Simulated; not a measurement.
## Zr₂Ga: strain energy, fitted

Zr₂Ga, I4/mcm, a = 6.625 Å, c = 5.388 Å. The structure is a COD entry; whether it is the stable form wasn't checked. The program: PBEsol, PAW, 420 eV, Γ-centred 6×6×8 mesh on 12 atoms, Gaussian smearing 0.10 eV; no spin polarisation. Series: equal strain along all axes, cell held, atoms relaxed; x is the strain in per cent. y is the free energy over the unstrained cell, V0 = 19.708 Å³/atom.

| x (%) | y (meV/atom) |
| --- | --- |
| -4.5 | 145.00 |
| -3.0 | 61.71 |
| -1.5 | ? |
| 0.0 | 0.00 |
| 1.5 | 13.83 |
| 3.0 | 52.89 |
| 4.5 | 114.09 |

**Question.** Fit y = c2 x² + c3 x³ to the other rows, turn c2 into a modulus, and predict the missing energy.

**Answer.** Least squares on the rows shown. y = 6.3923 x² − 0.16909 x³. In eV per unit strain² c2 is 63.92; the stiffness is B for this strain (E = 9/2 B V0 ε², shape held): 2 × 63.92 × 160.2 / (9 × 19.708) = 115 GPa. At x = -1.5 the fit asked for gives 14.95 meV/atom. The run gave 14.73 meV/atom, so the fit is 0.22 meV/atom too high, within twice the rms miss on the fitted rows (0.19 meV/atom).

Wall times with 12 atoms in the input, where recorded: PBEsol single point, 69 s on one thread of Arm Neoverse V2; PBEsol relaxation (6 runs), 1.7 to 2.1 min each on one thread of Intel Xeon 6975P-C (Granite Rapids). Each time covers all that its run computed. The hosts were shared, and the program was a development build.
